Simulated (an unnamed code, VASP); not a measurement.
# InSe: VASP beside the unnamed code, part 2 of 3

One calculation is typed for both programs; each brings its own data sets and cutoff. How far apart do they land?

VASP 6.6.1 and the unnamed code.

So far: The structure; the unnamed code: band structure, LDA; VASP: band structure, LDA.

### 4. Differences

Known differences besides the PAW data sets themselves: the two LDA forms differ slightly; the data sets hold 116 valence electrons in the unnamed code (default PAW (the set named soft_2) files) and 76 in VASP; the cutoff is 420 eV in the unnamed code and 400 eV in VASP; the unnamed code makes its cores anew for this functional, VASP keeps those of its PBE data sets. Total energies have different zeros and are not compared.

Compared:

| quantity | unnamed code | VASP | difference |
| --- | --- | --- | --- |
| pressure (GPa) | -2.06 | -1.92 | -0.15 |
| gap over the path points (eV) | 0.493 | 0.503 | -0.011 |

Forces (eV/Å; atoms numbered as in POSCAR):

| atom | unnamed code x, y, z | VASP x, y, z |
| --- | --- | --- |
| In1 | 0.000, 0.000, -0.015 | 0.000, 0.000, -0.042 |
| In2 | 0.000, 0.000, 0.015 | 0.000, 0.000, 0.042 |
| In3 | 0.000, 0.000, 0.016 | 0.000, 0.000, 0.042 |
| In4 | 0.000, 0.000, -0.016 | 0.000, 0.000, -0.042 |
| Se5 | 0.000, 0.000, 0.152 | 0.000, 0.000, 0.108 |
| Se6 | 0.000, 0.000, -0.152 | 0.000, 0.000, -0.108 |
| Se7 | 0.000, 0.000, -0.151 | 0.000, 0.000, -0.108 |
| Se8 | 0.000, 0.000, 0.151 | 0.000, 0.000, 0.108 |

Levels at points of the path, from each program's valence-band top (eV; 4 filled, then empty):

| k (reciprocal lattice) | unnamed code | VASP |
| --- | --- | --- |
| 0.000 0.000 0.000 | -0.98 -0.93 -0.93 0.00 0.49 1.35 2.05 | -0.99 -0.94 -0.94 0.00 0.50 1.35 2.04 |
| 0.136 0.000 0.000 | -1.18 -1.11 -0.74 -0.07 1.46 1.94 2.77 | -1.19 -1.12 -0.75 -0.07 1.47 1.95 2.76 |
| 0.318 0.000 0.000 | -1.70 -1.62 -0.84 -0.69 1.76 1.91 2.10 | -1.72 -1.63 -0.84 -0.68 1.75 1.92 2.11 |
| 0.500 0.000 0.000 | -1.94 -1.85 -1.49 -1.35 1.55 1.60 1.79 | -1.94 -1.87 -1.49 -1.35 1.56 1.59 1.79 |
| 0.470 0.061 0.000 | -1.95 -1.82 -1.47 -1.36 1.67 1.73 1.89 | -1.96 -1.82 -1.48 -1.36 1.68 1.72 1.90 |
| 0.409 0.182 0.000 | -1.95 -1.72 -1.44 -1.42 2.15 2.20 2.21 | -1.95 -1.73 -1.45 -1.42 2.14 2.19 2.23 |
| 0.348 0.303 0.000 | -1.80 -1.74 -1.58 -1.53 2.06 2.10 2.49 | -1.81 -1.74 -1.58 -1.53 2.04 2.09 2.51 |
| 0.303 0.303 0.000 | -1.85 -1.71 -1.55 -1.44 2.08 2.16 2.49 | -1.86 -1.72 -1.56 -1.45 2.07 2.15 2.50 |
| 0.182 0.182 0.000 | -2.08 -1.79 -0.73 -0.61 2.40 2.52 2.61 | -2.09 -1.80 -0.73 -0.60 2.42 2.54 2.61 |
| 0.061 0.061 0.000 | -1.11 -1.06 -0.78 -0.04 1.20 1.78 2.62 | -1.12 -1.07 -0.78 -0.04 1.21 1.78 2.62 |

The forces differ by 21 meV/Å r.m.s., which is 43.9 % of the r.m.s. force of 0.05 eV/Å (both taken over all components). Among the levels compared (up to four filled and three empty ones at each point), filled levels agree within 15 meV and empty ones within 18 meV.

### 5. What moves the difference

The difference is large enough to ask for its cause, so further runs change the set-up of one program at a time, as the table lists.

| run | r.m.s. force difference (meV/Å) |
| --- | --- |
| as above | 21 |
| cores kept as stored, as VASP does, whose cores stay as stored | 18 |
| unnamed code's all-electron LAPW method | 20 |
| unnamed code's larger PAW set (cutoff 620 eV) | 21 |
| norm-conserving potentials (cutoff 1170 eV) | 23 |

Wall times of the further runs, in the table's order: the unnamed code 7.2 s, the unnamed code 52 s, the unnamed code 21 s and the unnamed code 33 s, on 4 threads of Arm Neoverse V2, shared host.

### 6. VASP: band structure, BLYP

The same path points are solved in both programs, so levels can be compared one by one.

File INCAR:

```
SYSTEM = InSe
PREC = Accurate
ENCUT = 400
EDIFF = 1E-06
NELM = 100
ISMEAR = 0
SIGMA = 0.02
LREAL = .FALSE.
ALGO = Normal
GGA = B5
ALDAX = 1
AGGAX = 1
AGGAC = 1
ALDAC = 0
NBANDS = 59
LORBIT = 11
LWAVE = .FALSE.
LCHARG = .FALSE.
KPAR = 2
NCORE = 4
```

File POSCAR:

```
InSe
1.0
    4.0473293151      0.0000000000      0.0000000000
   -2.0236646576      3.5050900044      0.0000000000
    0.0000000000      0.0000000000     18.0520649100
In Se
4 4
Direct
    0.0000000000      0.0000000000      0.5773936800
    0.0000000000      0.0000000000      0.4226063200
    0.3333333300      0.6666666700      0.9226095100
    0.3333333300      0.6666666700      0.0773904900
    0.6666666700      0.3333333300      0.8530000700
    0.6666666700      0.3333333300      0.1469999300
    0.3333333300      0.6666666700      0.6470157200
    0.3333333300      0.6666666700      0.3529842800
```

File KPOINTS:

```
Automatic mesh
0
Gamma
4 4 1
0 0 0
```

File KPOINTS_OPT:

```
Line mode
12
Line-mode
Reciprocal
  0.00000000   0.00000000   0.00000000 GAMMA
  0.50000000   0.00000000   0.00000000 M

  0.50000000   0.00000000   0.00000000 M
  0.33333333   0.33333333   0.00000000 K

  0.33333333   0.33333333   0.00000000 K
  0.00000000   0.00000000   0.00000000 GAMMA

  0.00000000   0.00000000   0.00000000 GAMMA
  0.00000000   0.00000000   0.50000000 A

  0.00000000   0.00000000   0.50000000 A
  0.50000000   0.00000000   0.50000000 L

  0.50000000   0.00000000   0.50000000 L
  0.33333333   0.33333333   0.50000000 H

  0.33333333   0.33333333   0.50000000 H
  0.00000000   0.00000000   0.50000000 A

  0.50000000   0.00000000   0.50000000 L
  0.50000000   0.00000000   0.00000000 M

  0.33333333   0.33333333   0.00000000 K
  0.33333333   0.33333333   0.50000000 H
```

Potentials, in the order of the species: In_d and Se (PBE family, release 64).

Run with:

```bash
$ mpirun -np 8 vasp_std
```

Numbers of over 12 decimals in the logs are rounded to 6 here.

Log:

```text
[banner, memory and clock lines left out]
running    8 mpi-ranks, on    1 nodes
[...]
[... a notice as in an earlier step ...]

 LDA part: xc-table for (Slater(with rela. corr.)+VWN5), standard interpolation
 POSCAR, INCAR and KPOINTS ok, starting setup
[...]
entering main loop
       N       E                     dE             d eps       ncg     rms          rms(c)
DAV:   1     0.710891818925E+03    0.71089E+03   -0.28551E+04   472   0.118E+03
DAV:   2     0.830656366232E+02   -0.62783E+03   -0.59452E+03   480   0.333E+02
DAV:   3    -0.182981827581E+02   -0.10136E+03   -0.98294E+02   561   0.151E+02
DAV:   4    -0.249388195831E+02   -0.66406E+01   -0.65805E+01   560   0.404E+01
[...]
DAV:  13    -0.238762752716E+02   -0.15906E-05   -0.93752E-06   560   0.140E-02    0.187E-02
DAV:  14    -0.238762770465E+02   -0.17748E-05   -0.16753E-06   400   0.956E-03    0.888E-03
DAV:  15    -0.238762763787E+02    0.66780E-06   -0.93074E-07   400   0.817E-03
   1 F= -.23876276E+02 E0= -.23876276E+02  d E =-.482432E-28
 Start KPOINTS_OPT (optional k-point list driver)
k-point batch [1-4\108]
       N       E                     dE             ncg
DAV:   1     0.110311282532E+04    0.66035E+03      472
DAV:   2    -0.142488956159E+04   -0.25280E+04      472
DAV:   3    -0.186547644003E+04   -0.44059E+03      571
DAV:   4    -0.189409314293E+04   -0.28617E+02      576
[...]
DAV:   8    -0.189512040918E+04   -0.31037E-04      752
DAV:   9    -0.189512041044E+04   -0.12565E-05      544
DAV:  10    -0.189512041052E+04   -0.79968E-07      368
[...]
k-point batch [105-108\108]
       N       E                     dE             ncg
DAV:   1     0.863319192940E+03   -0.78749E+04      472
DAV:   2    -0.158657212272E+04   -0.24499E+04      472
DAV:   3    -0.197969422875E+04   -0.39312E+03      559
DAV:   4    -0.200433560716E+04   -0.24641E+02      600
DAV:   5    -0.200529864952E+04   -0.96304E+00      640
DAV:   6    -0.200534100611E+04   -0.42357E-01      784
DAV:   7    -0.200534147487E+04   -0.46876E-03      712
DAV:   8    -0.200534149925E+04   -0.24376E-04      760
DAV:   9    -0.200534149996E+04   -0.71826E-06      480
```

Hardware: 8 MPI ranks of Intel Xeon 6975P-C (Granite Rapids), shared host.

Parts of OUTCAR (step 6):

```text
  Total        7.4835369      7.4835369      5.1834706     -0.0000000      0.0000000     -0.0000000
  in kB       46.8190810     46.8190810     32.4292284     -0.0000000      0.0000000     -0.0000000
  external PRESSURE =      42.0224635 kB  Pullay stress =       0.0000000 kB

 POSITION                                       TOTAL-FORCE (eV/Angst)
 -----------------------------------------------------------------------------------
      0.00000      0.00000     10.42315        -0.000000      0.000000     -0.165005
      0.00000      0.00000      7.62892        -0.000000      0.000000      0.165005
     -0.00000      2.33673     16.65501        -0.000000     -0.000000      0.167745
     -0.00000      2.33673      1.39706        -0.000000     -0.000000     -0.167745
      2.02366      1.16836     15.39841         0.000000     -0.000000     -0.476389
      2.02366      1.16836      2.65365         0.000000     -0.000000      0.476389
     -0.00000      2.33673     11.67997        -0.000000      0.000000      0.474625
     -0.00000      2.33673      6.37210        -0.000000      0.000000     -0.474625
 -----------------------------------------------------------------------------------
    total drift:                                0.000018     -0.000010      0.000000

  FREE ENERGIE OF THE ION-ELECTRON SYSTEM (eV)
  ---------------------------------------------------
  free  energy   TOTEN  =       -23.8762763787 eV

  energy  without entropy=      -23.8762763787  energy(sigma->0) =      -23.87627638

[... 2 parts as in an earlier step ...]

[... 1 further part left out ...]
[key lines of the parts left out:]
E-fermi :   3.5706
```

At this level the cell is under a pressure of 4.2 GPa, so at these settings it is away from equilibrium.

### 7. The unnamed code: band structure, BLYP

The same cell, functional (in two slightly different forms), mesh and smearing now go to the unnamed code, which takes its cutoff from its data sets.

File input.yaml:

```yaml
crystal:
  lattice:
    - [4.0473293151, 0.0, 0.0]
    - [-2.0236646576, 3.5050900044, 0.0]
    - [0.0, 0.0, 18.05206491]
  atoms:
    - { symbol: In, position: [0.0, 0.0, 0.57739368] }
    - { symbol: In, position: [0.0, 0.0, 0.42260632] }
    - { symbol: In, position: [0.33333333, 0.66666667, 0.92260951] }
    - { symbol: In, position: [0.33333333, 0.66666667, 0.07739049] }
    - { symbol: Se, position: [0.66666667, 0.33333333, 0.85300007] }
    - { symbol: Se, position: [0.66666667, 0.33333333, 0.14699993] }
    - { symbol: Se, position: [0.33333333, 0.66666667, 0.64701572] }
    - { symbol: Se, position: [0.33333333, 0.66666667, 0.35298428] }
hamiltonian:
  xc: blyp
  pseudopotentials: { kind: paw }
kpoints:
  mp_grid: { grid: [4, 4, 1] }
  band_path:
    path:
      - [0.0, 0.0, 0.0]
      - [0.13636, 0.0, 0.0]
      - [0.31818, 0.0, 0.0]
      - [0.5, 0.0, 0.0]
      - [0.4697, 0.06061, 0.0]
      - [0.40909, 0.18182, 0.0]
      - [0.34848, 0.30303, 0.0]
      - [0.30303, 0.30303, 0.0]
      - [0.18182, 0.18182, 0.0]
      - [0.06061, 0.06061, 0.0]
      - [0.0, 0.0, 0.0]
      - [0.0, 0.0, 0.18182]
      - [0.0, 0.0, 0.36364]
      - [0.0, 0.0, 0.5]
      - [0.13636, 0.0, 0.5]
      - [0.31818, 0.0, 0.5]
      - [0.5, 0.0, 0.5]
      - [0.4697, 0.06061, 0.5]
      - [0.40909, 0.18182, 0.5]
      - [0.34848, 0.30303, 0.5]
      - [0.30303, 0.30303, 0.5]
      - [0.18182, 0.18182, 0.5]
      - [0.06061, 0.06061, 0.5]
      - [0.5, 0.0, 0.5]
      - [0.5, 0.0, 0.31818]
      - [0.5, 0.0, 0.13636]
      - [0.5, 0.0, 0.0]
      - [0.33333, 0.33333, 0.13636]
      - [0.33333, 0.33333, 0.31818]
      - [0.33333, 0.33333, 0.5]
    npoints: 1
scf:
  occupations: { method: gaussian, width: 0.02 }
  n_extra_bands: 10
output:
  forces: true
  stress: true
  eigenvalues: true
```

Run with:

```bash
$ dft run input.yaml --threads 4 --pin off --max-ram 9216MiB --backend cpu --events-out ev --progress --plain --runs-dir out
```

Log:

```text
[...]
Crystal: 8 atoms, lattice volume = 256.091 Å³
Basis set: ecut = 420 eV, 4981 PW (Γ), exchange–correlation on 60×60×250 points (8 copies of the dense FFT grid, shifted against one another)
Bands: 68, of which v1, the nominal top of the filled ones, is band 58 counted from 1 (57 counted from 0)
Symmetry: 12 space group operations
[...]
k-points: 4 of 16 (time reversal used)
[...]
--- Band table (eV) ---
  k-point 0: bands = [... 54 lower, 5.3441, 5.3832, 5.3832, 6.2979, 6.9459, 7.7458, 8.5745, 8.6173, ... 6 higher]
  k-point 1: bands = [... 54 lower, 4.8112, 4.8919, 5.6148, 5.9215, 8.3660, 8.5382, 8.6410, 8.9338, ... 6 higher]
  k-point 2: bands = [... 54 lower, 4.3927, 4.4790, 4.8534, 4.9842, 7.9399, 8.0979, 8.1639, 8.3277, ... 6 higher]
  k-point 3: bands = [... 54 lower, 4.2318, 4.6222, 5.1228, 5.2252, 8.7285, 8.7948, 8.8597, 8.9093, ... 6 higher]
[key lines of the parts left out:]
SCF converged after 7 iterations
Free energy (F): -44380.256072 eV
Fermi energy:    6.621915 eV
P = ⅓ Tr σ = 4.0972 GPa (40.972 kbar)
```

The job ended after 7.6 s (4 threads of Arm Neoverse V2, shared host; peak memory 0.88 GiB; 27 s of CPU time).

### 8. Side by side

What differs besides the data sets and the points named for the pairs above, as far as they apply: VASP leaves aspherical gradient terms in its spheres out (LASPH is not set), the unnamed code keeps them; VASP's log shows a relativistic correction to its local exchange, the unnamed code's none. Total energies have different zeros and are not compared.

Both answers:

| quantity | unnamed code | VASP | difference |
| --- | --- | --- | --- |
| pressure (GPa) | 4.10 | 4.20 | -0.11 |
| gap over the path points (eV) | 0.648 | 0.661 | -0.013 |

Forces (eV/Å; atoms numbered as in POSCAR):

| atom | unnamed code x, y, z | VASP x, y, z |
| --- | --- | --- |
| In1 | 0.000, 0.000, -0.146 | 0.000, 0.000, -0.165 |
| In2 | 0.000, 0.000, 0.146 | 0.000, 0.000, 0.165 |
| In3 | 0.000, 0.000, 0.148 | 0.000, 0.000, 0.168 |
| In4 | 0.000, 0.000, -0.148 | 0.000, 0.000, -0.168 |
| Se5 | 0.000, 0.000, -0.445 | 0.000, 0.000, -0.476 |
| Se6 | 0.000, 0.000, 0.445 | 0.000, 0.000, 0.476 |
| Se7 | 0.000, 0.000, 0.444 | 0.000, 0.000, 0.475 |
| Se8 | 0.000, 0.000, -0.444 | 0.000, 0.000, -0.475 |

Levels at points of the path, from each program's valence-band top (eV; 4 filled, then empty):

| k (reciprocal lattice) | unnamed code | VASP |
| --- | --- | --- |
| 0.000 0.000 0.000 | -0.95 -0.92 -0.92 0.00 0.65 1.45 2.28 | -0.96 -0.92 -0.92 0.00 0.66 1.45 2.28 |
| 0.136 0.000 0.000 | -1.16 -1.09 -0.70 -0.08 1.55 2.00 2.96 | -1.17 -1.10 -0.71 -0.08 1.56 2.01 2.96 |
| 0.318 0.000 0.000 | -1.67 -1.58 -0.83 -0.67 1.97 1.98 2.17 | -1.68 -1.60 -0.83 -0.67 1.97 1.99 2.18 |
| 0.500 0.000 0.000 | -1.91 -1.82 -1.45 -1.31 1.64 1.80 1.87 | -1.91 -1.83 -1.45 -1.31 1.65 1.79 1.88 |
| 0.470 0.061 0.000 | -1.91 -1.79 -1.43 -1.32 1.75 1.91 1.96 | -1.92 -1.79 -1.43 -1.32 1.77 1.91 1.97 |
| 0.409 0.182 0.000 | -1.92 -1.70 -1.41 -1.40 2.26 2.31 2.36 | -1.92 -1.70 -1.41 -1.39 2.28 2.31 2.36 |
| 0.348 0.303 0.000 | -1.77 -1.71 -1.56 -1.50 2.24 2.28 2.52 | -1.78 -1.72 -1.56 -1.50 2.23 2.28 2.54 |
| 0.303 0.303 0.000 | -1.83 -1.69 -1.53 -1.42 2.26 2.34 2.51 | -1.83 -1.69 -1.53 -1.42 2.25 2.33 2.53 |
| 0.182 0.182 0.000 | -2.02 -1.77 -0.72 -0.60 2.41 2.54 2.78 | -2.03 -1.77 -0.72 -0.60 2.43 2.56 2.78 |
| 0.061 0.061 0.000 | -1.09 -1.04 -0.74 -0.04 1.30 1.84 2.82 | -1.10 -1.05 -0.74 -0.04 1.31 1.85 2.82 |

The forces differ by 15 meV/Å r.m.s., which is 7.3 % of the r.m.s. force of 0.21 eV/Å (both taken over all components). Among the levels compared (up to four filled and three empty ones at each point), filled levels agree within 12 meV and empty ones within 20 meV. The unnamed code's pressure holds a Pulay correction of 0.02 GPa; VASP's holds none.

### 9. Further runs

The difference is large enough to ask for its cause, so further runs change the set-up of one program at a time, as the table lists.

| run | r.m.s. force difference (% of the r.m.s. force) |
| --- | --- |
| as above | 7.3 |
| cores kept as stored, as VASP does | 7.1 |
| unnamed code's all-electron LAPW method | 7.4 |
| unnamed code's larger PAW set (cutoff 620 eV) | 7.5 |
| norm-conserving potentials (cutoff 1170 eV) | 18 |

Wall times of the further runs, in the table's order: the unnamed code 7 s, the unnamed code 52 s, the unnamed code 20 s and the unnamed code 36 s, on 4 threads of Arm Neoverse V2, shared host.

### 10. The unnamed code: band structure, PBEsol, spin-orbit coupling

The same path points are solved in both programs, so levels can be compared one by one.

input.yaml: that of step 7 with these lines changed.

```diff
@@ -15,6 +15,9 @@
 hamiltonian:
-  xc: blyp
-  pseudopotentials: { kind: paw }
+  xc: pbesol
+  pseudopotentials: { kind: paw_fr }
+magnetization:
+  noncollinear: true
+  spin_orbit: true
 kpoints:
-  mp_grid: { grid: [4, 4, 1] }
+  mp_grid: { grid: [5, 5, 1] }
   band_path:
@@ -54,3 +57,3 @@
   occupations: { method: gaussian, width: 0.02 }
-  n_extra_bands: 10
+  n_extra_bands: 20
 output:
```

Log:

```text
[...]
non-collinear run that drives no moment, with spin-orbit: no starting moment large enough to seed its density (crystal.atoms[].spin), no starting occupations that ask for one, no magnetisation constraint and no magnetic field, so the semilocal B_xc is pinned to zero
Crystal: 8 atoms, lattice volume = 256.091 Å³
[...]
k-point 0: bands = [... 112 lower, 5.0060, 5.0060, 5.8398, 5.8398, 6.4494, 6.4494, 7.2530, 7.2530, ... 16 higher]
  k-point 1: bands = [... 112 lower, 5.1515, 5.1515, 5.6149, 5.6149, 7.7928, 7.7928, 8.0643, 8.0643, ... 16 higher]
  k-point 2: bands = [... 112 lower, 4.6204, 4.6204, 4.7763, 4.7763, 7.4463, 7.4463, 7.6000, 7.6000, ... 16 higher]
  k-point 4: bands = [... 112 lower, 4.3502, 4.3584, 4.4123, 4.4181, 7.9509, 7.9524, 8.0267, 8.0409, ... 16 higher]
[key lines of the parts left out:]
SCF converged after 11 iterations
Magnetization: |M| = 0.0000 μB,  M = (+0.0000, +0.0000, +0.0000) μB
Free energy (F): -43810.362646 eV
Fermi energy:    6.144601 eV
P = ⅓ Tr σ = -0.7685 GPa (-7.685 kbar)
```

It took 84 s on 4 threads; peak memory 2.7 GiB; 5.5 min of CPU time.

(Part 2 of 3 ends here.)

[Lines on the potential files, build, host, timing and source positions are cut from VASP's logs without a mark.]

[Logs are printed without paths, hosts, clocks, repeated set-up lines and the standing remarks that a program may print on its own settings, such as how far it seeks lower states.]

[Hosts, paths, dates, database ids (printed as entryN), source tags and the programs' standing remarks are cut or masked in the printed files.]
